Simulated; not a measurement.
# Ni₂Ge: a vibration from a frozen displacement

Computed with DFT r2SCAN, scalar-relativistic, plane waves, PAW. Settings: plane waves to 500 eV, k-mesh 12×12×10 (Γ-centred), Gaussian smearing 0.15 eV. No spin polarisation. A magnetic state may lie lower. Energies are free energies at this smearing, counted from the undisturbed cell; pressure is positive in compression.

Zero of the scan (relaxed at this level; it needn't be the usual structure):

```
CELL_PARAMETERS angstrom
3.97814 0.00000 0.00000
-1.98907 3.44517 0.00000
0.00000 0.00000 5.03738
ATOMIC_POSITIONS crystal
Ni 0.66667 0.33333 0.25000
Ni 0.33333 0.66667 0.75000
Ni 0.00000 0.00000 0.00000
Ni 0.00000 0.00000 0.50000
Ge 0.66667 0.33333 0.75000
Ge 0.33333 0.66667 0.25000
```

Atom 3 (Ni) is moved by x along the Cartesian unit vector (0.000, 0.000, -1.000); the cell and all other atoms stay fixed. The cell's volume is 69.04 Å³; the moved atoms weigh 58.693 u together and the others 321.340 u.

```csv
x (Å),ΔE (meV/cell),total force on the moved atoms along the move (eV/Å),pressure (GPa)
-0.1000,47.45,0.9557,0.4784
-0.0600,17.01,0.5683,0.2013
0.0000,0.00,0.0000,0.0455
0.0800,30.29,-0.7607,0.3222
```

What frequency belongs to this motion?

The force constant is k = −dF/dx = 9.488 eV/Å², from the parabola through x = -0.0600, 0 and 0.0800. In every cell the moved atoms swing against the rest, so the mass is μ = m₁m₂/(m₁ + m₂) = 49.629 u, and ν̃ = 521.5 cm⁻¹ × √(|k|/μ) = 228 cm⁻¹. The pattern needn't be a normal mode: ν̃² is then a weighted mean of the squared nonzero frequencies at the zone centre of this cell, so it lies between the lowest and the highest of them.

How far does the harmonic law reach?

At x = -0.100 Å, kx²/2 = 47.44 meV against the computed 47.45 meV (+0.0 %): the well is still close to harmonic there.

In a metal these slopes depend on the k mesh and the smearing.

Cost: 4 runs of about 9.1 core-minutes in all, on Intel Xeon Platinum 8259CL (Skylake/Cascade Lake) (shared hosts).